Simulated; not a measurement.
# Debugging a calculation of Ge2Sb2Te5

Someone meant to compute Ge2Sb2Te5 with PBE, plane waves and PAW and wrote this input.

```yaml
crystal:
  lattice:
    - [3.6191134711, -1.6224598571, 0.0]
    - [3.6191134711, 1.6224598571, 0.0]
    - [-3.6147959159, 0.0, 3.6235971878]
  atoms:
    - { symbol: Ge, position: [0.497343, 0.497343, 0.011044] }
    - { symbol: Ge, position: [0.284287, 0.284287, 0.18783] }
    - { symbol: Sb, position: [0.11187, 0.11187, 0.417352] }
    - { symbol: Sb, position: [0.901708, 0.901708, 0.587873] }
    - { symbol: Te, position: [0.399959, 0.399959, 0.597118] }
    - { symbol: Te, position: [0.206519, 0.206519, 0.809803] }
    - { symbol: Te, position: [0.008324, 0.008324, 0.006435] }
    - { symbol: Te, position: [0.795288, 0.795288, 0.196112] }
    - { symbol: Te, position: [0.594702, 0.594702, 0.386433] }
basis:
  ecutwfc: 420
kpoints:
  mp_grid: { grid: [8, 8, 6] }
hamiltonian:
  xc: pbe
scf:
  occupations: { method: gaussian, width: 0.1 }
  max_iter: 77
output:
  forces: true
  stress: true
  eigenvalues: true
```

Command:

```bash
dft run input.yaml --threads 2 --pin off --max-ram 5120MiB --backend cpu --events-out ev --progress --plain --runs-dir out
```

Output, shortened (HF is the Harris–Foulkes energy, dr2 the density residual in eV):

```text
Pseudopotential: Ge, paw, valence charge 14, recommended cutoff 420 eV (normal)
Pseudopotential: Sb, paw, valence charge 15, recommended cutoff 420 eV (normal)
Pseudopotential: Te, paw, valence charge 16, recommended cutoff 420 eV (normal)
Crystal: 9 atoms, lattice volume = 42.555 Å³
Basis set: ecut = 420 eV, 821 PW (Γ), exchange–correlation on 54×54×72 points (8 copies of the dense FFT grid, shifted against one another)
Bands: 83, of which v1, the nominal top of the filled ones, is band 69 counted from 1 (68 counted from 0)
Symmetry: 2 space group operations
Space group: Cm (ITA 8), of the structure as read, at distance tolerance 3.5e-5 Å
k-points: 114 of 384 (time reversal used)
Initial density: superposition of atomic densities, corrected by the library's trained network
SCF iter   1: HF=-56361.596578 eV  Δρ=1.78e0  dr2=1.41e3
SCF iter   2: HF=-56390.687166 eV  Δρ=1.67e0  dr2=2.16e3
SCF iter   3: HF=-55728.505527 eV  Δρ=2.93e-1  dr2=5.60e1
SCF iter   4: HF=-55713.403528 eV  Δρ=1.05e-1  dr2=4.44e0
   ...
SCF iter  11: HF=-55711.862175 eV  Δρ=7.79e-5  dr2=2.36e-6
SCF iter  12: HF=-55711.862175 eV  Δρ=3.62e-5  dr2=3.43e-7
SCF iter  13: F=-55711.862175 eV  HF=-55711.862175 eV  Δρ=1.25e-5  dr2=3.98e-8
SCF 1 converged in 13 iterations: F = -55711.862175 eV  dr2 = 3.98e-8
  Residual-converged pass: ⟨swp⟩=1.1  max |occ|·‖R‖ = 4.7e-6 eV (tolerance 6.7e-6 eV) dr2=3.98e-8  dr2_onsite=5.33e-9  max |Δocc| = 1.1e-6
SCF converged after 13 iterations
Free energy (F): -55711.862175 eV
E sigma→0 (E₀):  -55711.853566 eV
Entropy (-TS):   -0.017218 eV (-1.913 meV/atom)
Fermi energy:    75.789937 eV
--- Forces (eV/Å), atoms counted from 1 ---
  atom   1  Ge    20.88430579     0.00000000   -29.20484258
  atom   2  Ge    31.74387044     0.00000000    17.97118694
  atom   3  Sb   -24.50616396     0.00000000   -11.36133784
  atom   4  Sb   -14.83697621     0.00000000    27.43272371
  atom   5  Te    86.66192718     0.00000000    63.09038233
  atom   6  Te     3.11394025     0.00000000    30.95627944
  atom   7  Te   -77.71472399     0.00000000   -53.46059964
  atom   8  Te    43.84770433     0.00000000  -106.25738064
  atom   9  Te   -69.19383205     0.00000000    60.83378381
--- Stress (GPa, compression-positive) ---
     5161.276504       0.000000      -7.881616
        0.000000    5037.579594       0.000000
       -7.881630       0.000000    5188.980141
  P = ⅓ Tr σ = 5129.2787 GPa (51292.787 kbar)
```

**Question.** The run converged, but its numbers aren't those of the intended crystal and state. Why?

**Answer.** The fault is lattice vectors converted from bohr twice. Every length is 0.529 of its true value, so the cell is crushed to 15 % of its volume. The cure is the vectors in angstrom.

Fix (which also takes the smearing and iteration limit of the reference run):

```diff
 crystal:
   lattice:
-    - [3.6191134711, -1.6224598571, 0.0]
-    - [3.6191134711, 1.6224598571, 0.0]
-    - [-3.6147959159, 0.0, 3.6235971878]
+    - [6.839136, -3.066006, 0.0]
+    - [6.839136, 3.066006, 0.0]
+    - [-6.830977, 0.0, 6.847609]
 scf:
-  occupations: { method: gaussian, width: 0.1 }
-  max_iter: 77
+  occupations: { method: gaussian, width: 0.01 }
```

Result of the mended run: a pressure of -0.07 GPa, a largest force of 0.153 eV/Å, a gap on the mesh of 0.05 eV. The faulty run's energy lay 83.05 eV per atom higher. The faulty run also carried warnings: level index not settled.

The mended run took 5.1 min on 2 threads of Intel(R) Xeon(R) Processor @ 2.50GHz (Skylake/Cascade Lake), with other jobs on the host, peak memory 1.9 GiB.